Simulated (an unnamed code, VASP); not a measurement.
## MnSn2: VASP beside the unnamed code

File INCAR:

```
SYSTEM = MnSn2
PREC = Accurate ; ENCUT = 520
EDIFF = 1E-7 ; ISMEAR = -1
SIGMA = 0.05 ; LREAL = .False.
LASPH = .True. ; NELM = 150
ALGO = Normal ; ISIF = 2
LWAVE = .False. ; LCHARG = .True.
ISPIN = 2 ; MAGMOM = 0 0 0 0 4 4
LORBIT = 11 ; LMAXMIX = 4
GGA = PE ; LELF = .True.
LVHAR = .True. ; NBANDS = 54
```

Contents of KPOINTS:

```
regular mesh
0
Gamma
  6 6 6
  0 0 0
```

POSCAR

```
MnSn2
1.0
   -3.3295000000      3.3295000000      2.7235000000
    3.3295000000     -3.3295000000      2.7235000000
    3.3295000000      3.3295000000     -2.7235000000
Sn Mn
4 2
Direct
    0.8451430000      0.6668640000      0.5061850000
    0.3318240000      0.8374790000      0.1679130000
    0.1520300000      0.3326000000      0.4886530000
    0.6642450000      0.1629850000      0.8325560000
    0.7551420000      0.7577930000      0.0001660000
    0.2365880000      0.2404670000      0.0034470000
```

Contents of input.yaml:

```yaml
crystal:
  lattice:
    - [-3.3295, 3.3295, 2.7235]
    - [3.3295, -3.3295, 2.7235]
    - [3.3295, 3.3295, -2.7235]
  atoms:
    - { symbol: Sn, position: [0.845143, 0.666864, 0.506185] }
    - { symbol: Sn, position: [0.331824, 0.837479, 0.167913] }
    - { symbol: Sn, position: [0.15203, 0.3326, 0.488653] }
    - { symbol: Sn, position: [0.664245, 0.162985, 0.832556] }
    - { symbol: Mn, position: [0.755142, 0.757793, 0.000166], spin: 4.0 }
    - { symbol: Mn, position: [0.236588, 0.240467, 0.003447], spin: 4.0 }
hamiltonian:
  xc: pbe
  pseudopotentials: { kind: paw }
magnetization:
  spin_polarized: true
kpoints:
  mp_grid: { grid: [6, 6, 6] }
scf:
  occupations: { method: fermi_dirac, width: 0.05 }
output:
  forces: true
  stress: true
  eigenvalues: true
```

Change from the starting cell: atoms moved at random, drawn with an rms of 0.05 Å.

Alike in both runs: task single point; functional PBE; k mesh 6 × 6 × 6; occupations fermi-dirac, width 0.05 eV; collinear spin, ferromagnetic start.

|  | VASP | unnamed code |
| --- | --- | --- |
| version | VASP 6.6.1 | unnamed code |
| potentials or method | VASP PAW PBE potentials, release 64 (Sn_d, Mn_pv) | unnamed-code PAW |
| plane-wave cutoff (eV) | 520 | 420 |
| valence electrons in the cell | 82 | 86 |

The unnamed code gave:

| Property | Result |
| --- | --- |
| gap on the k mesh at the Fermi level (eV) | none |
| pressure (GPa) | -0.6 |
| largest component of the traceless stress (GPa) | 0.12 |
| rms of the force components (eV/Å) | 0.261 |
| net moment per atom (μB) | 0.75 |
| size of the moment on the site where the two differ most (μB) | 0.07 |

Which values does VASP return?

gap on the k mesh at the Fermi level (eV): none; pressure (GPa): -0.6; largest component of the traceless stress (GPa): 0.13; rms of the force components (eV/Å): 0.262; net moment per atom (μB): 0.75; size of the moment on the site where the two differ most (μB): 0.11.

Site moments also hang on the region over which each program counts them. Atom by atom the forces differ by 0.002 eV/Å (rms over components). A gap of «none» marks a metal or a gap that the smearing closes. The functional is the same, so the differences come from potentials, cutoffs and numerics. The two sets of potentials don't hold the same shells in valence.

Cost of the runs:

- unnamed code: 114 s of wall time on 2 threads of an Arm Neoverse V2, started by `dft run input.yaml --threads 2 --pin off --max-ram 5120MiB --backend cpu --events-out ev --progress --plain --runs-dir out`.

Each time is that of a single run on a shared host, so it is rough. A run may also have computed things that aren't shown. The unnamed code was a development build. These times show the scale of the cost.
